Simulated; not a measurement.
# Nb₂N: computed properties

All numbers below come from DFT PBE, scalar-relativistic, plane waves, PAW.

Settings: cutoff 420 eV, Γ-centred mesh 18×18×10 on the computed 3-atom cell, Gaussian smearing of 0.10 eV; no spin polarisation.

The structure is relaxed at this level of theory with its symmetry kept. Whether it is the stable form of this composition wasn't checked.

The structure is trigonal, space group P-3m1 (No. 164). Conventional cell: a = 3.142 Å, b = 3.142 Å, c = 4.845 Å, α = 90.00°, β = 90.00°, γ = 120.00°. Nb (site symmetry 3m) has 3 N at 2.17 Å as nearest neighbours. Around N (site symmetry -3m) lie 6 Nb at 2.17 Å.

```
Volume per atom                                                   : 93.2 bohr³
Formation energy from the elements' standard states (uncorrected) : -0.810 eV/atom
Kohn–Sham band gap                                                : none (metal)
Density of states at the Fermi level                              : 1.13 states/eV per cell
Löwdin character within 0.5 eV of the Fermi level                 : Nb 4d 91 %
Bulk modulus                                                      : 230 GPa
Its pressure derivative                                           : 4.6
Bader charges (e)                                                 : Nb (2 in the cell) 0.85, N (1 in the cell) -1.70
```

Spin polarisation was left out, and a magnetic state may lie lower.

Run times: 11 of the runs behind this needed 4 s to 1.7 min of wall time each (median 81 s), on 1 to 2 threads of Arm Neoverse N1 or Intel Xeon at 2.7 GHz (where recorded). Of these: PBE cell relaxation, 52 s on 2 threads; PBE single point, 78 s on one thread; PBE fixed-volume relaxation (7 runs), 64 s to 1.7 min each on one thread. Each time covers all that its run computed. Some hosts were shared, so the times are rough. The program was a development build.
